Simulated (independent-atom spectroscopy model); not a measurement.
## CsOs₂O₆: X-ray fluorescence

Material: CsOs₂O₆, density 7.649 g/cm³ (from a DFT-relaxed cell). Calculated with the Sherman equation for a thick sample under monochromatic light: primary fluorescence only, ideal detector. Only a fixed set of main lines is modelled (Kα, Kβ; from Sc Lℓ, Lη, Lα, Lβ1-4,6,15, Lγ1-3; from Gd Mα and Mβ, which are rough), and Siegbahn partners within 80 eV are merged at their weighted mean. Lines under 1 keV or 0.3 % are left out.

Conditions: 17.479 keV photons, incidence 45°, take-off 45° from the surface.

```tsv
energy (keV)	assignment	relative intensity	depth (μm)
1.909	Os Mα1,2	2.3	0.65
1.977	Os Mβ	0.68	0.58
4.285	Cs Lα1,2	1.3	1.3
4.620	Cs Lβ1	0.90	1.6
4.690	Cs Lβ3,4	0.57	1.6
7.822	Os Lℓ	3.8	3.4
8.904	Os Lα1,2	100.0	4.3
9.336	Os Lη	1.8	4.7
10.176	Os Lβ4	8.7	5.4
10.217	Os Lβ6	1.4	5.4
10.354	Os Lβ1	77.5	5.5
10.511	Os Lβ3	11.1	5.6
10.596	Os Lβ2,15	23.8	5.7
12.096	Os Lγ1	12.7	4.7
12.466	Os Lγ2,3	3.9	4.2
```

The depth is the 1/e sampling depth of each line in this geometry.

Task: How do the shares of the listed intensity compare with the atomic fractions?

Result: Os: 98.9 % of the intensity, 22.2 % of the atoms; Cs: 1.1 % of the intensity, 11.1 % of the atoms. Excitation, fluorescence yield and absorption in the matrix differ from line to line. No peak is listed for O (not excited, outside the range or under the cut).
